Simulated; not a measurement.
In2Pt (Damiaoite) under changes of volume

One of the cells (21.479 Å³/atom); the others are scaled copies at fixed shape and fractional positions:

```
Pt In
1.0
     0.00000    3.18200    3.18200
     3.18200    0.00000    3.18200
     3.18200    3.18200    0.00000
Pt In
1 2
Direct
  0.00000 0.00000 0.00000
  0.75000 0.75000 0.75000
  0.25000 0.25000 0.25000
```

- Program: an electronic-structure code
- Functional: PBEsol
- Potentials or basis: all-electron LAPW, scalar-relativistic
- Cutoff: 252 eV (chosen from the basis error)
- Basis error allowed: 0.002 eV/atom
- k mesh: 7 × 7 × 7
- Occupations: fermi-dirac, width 0.05 eV
- Spin: no spin polarisation

```tsv
volume (Å³/atom)	energy over the lowest point (meV/atom)	pressure (GPa)
20.190	?	?
20.620	15.82	5.5
21.049	4.53	2.9
21.479	0.00	0.5
21.908	1.44	-1.6
22.338	8.24	-3.5
22.767	19.75	-5.1
```

Q: What does the run at 20.190 Å³/atom give?

A: Energy over the lowest point 34.77 meV/atom; pressure 8.6 GPa.

Worked out: A Birch-Murnaghan fit of order 3 (a polynomial in V^(-2/3)) to the other rows has its minimum at 21.58 Å³/atom with B0 = V·E''(V) = 109 GPa and B' = 4.9. It gives 34.74 meV/atom at 20.190 Å³/atom, against the run's 34.77, and -dE/dV = 8.6 GPa, against 8.6.

Energies are extrapolated to zero smearing.

Time and hardware: 7 timed runs behind this (PBEsol single point; inputs of 3 atoms) took 8 to 9.1 s of wall time each (median 8.3 s), on 2 threads of Arm Neoverse V2. Launch command: `dft run input.yaml --threads 2 --pin off --max-ram 6144MiB --backend cpu --events-out ev --progress --plain --runs-dir out`. The hosts were shared with other jobs. The program was a development build.
